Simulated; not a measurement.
# AuSb3: pressure against volume

AuSb3, Im-3m, a = 5.967 Å. The structure is a COD entry; whether it is the stable form wasn't checked. The program: PBE, PAW, 420 eV, Γ-centred 10×10×10 mesh on 4 atoms, Gaussian smearing 0.10 eV; no spin polarisation. Symmetry fixes shape and atoms, so the cell is only scaled; pressure is positive in compression.

| V (Å³/atom) | P (GPa) |
| --- | --- |
| 23.365 | 11.66 |
| 24.161 | 7.90 |
| 24.958 | 4.76 |
| 25.754 | 2.15 |
| 26.551 | -0.03 |
| 27.347 | -1.84 |
| 28.144 | -3.36 |
| 29.206 | ? |

**Question.** Take V0 = 26.551 Å³/atom, count pressures from its P0 = -0.03 GPa, fit the third-order Birch–Murnaghan form to the other rows, and predict the missing pressure.

**Answer.** With the Eulerian strain f = ½[(V0/V)^(2/3) − 1] and y = (P − P0)/[3f(1 + 2f)^(5/2)], the form is the line y = B0 + 1.5 B0 (B0′ − 4) f. Rows (f, y): 0.04448, 70.8; 0.03245, 69.6; 0.02106, 68.4; 0.01026, 67.3; -0.00975, 65.0; -0.01905, 64.2. Means f = 0.01324, y = 67.550; Σ(Δf)² = 0.002986, ΣΔfΔy = 0.3151; the slope is their ratio. y = 66.15 + 105.5 f GPa, so B0 = 66.2 GPa and B0′ = 4 + 2 × (105.5)/(3 × 66.15) = 5.06. At V = 29.206, f = -0.03078, y = 62.90 and P = -4.99 GPa. The run gave -4.99 GPa, the same to the digits shown. The form still works here, 22 % of the fitted range beyond its end.

Spin–orbit coupling is left out, which can shift energies with elements as heavy as these.

Wall-clock times with 4 atoms in the input, where recorded: PBE single point (7 runs), 4.6 to 6.2 s each; PBE cell relaxation, 29 s. They ran on one thread of Intel Xeon Platinum 8559C (Emerald Rapids). Launch command: `dft run input.yaml --threads 1 --pin off --max-ram 2560MiB --backend cpu --events-out ev --progress --plain --runs-dir out`. Each time covers all that its run computed. The hosts were shared with other jobs. The program was a development build.
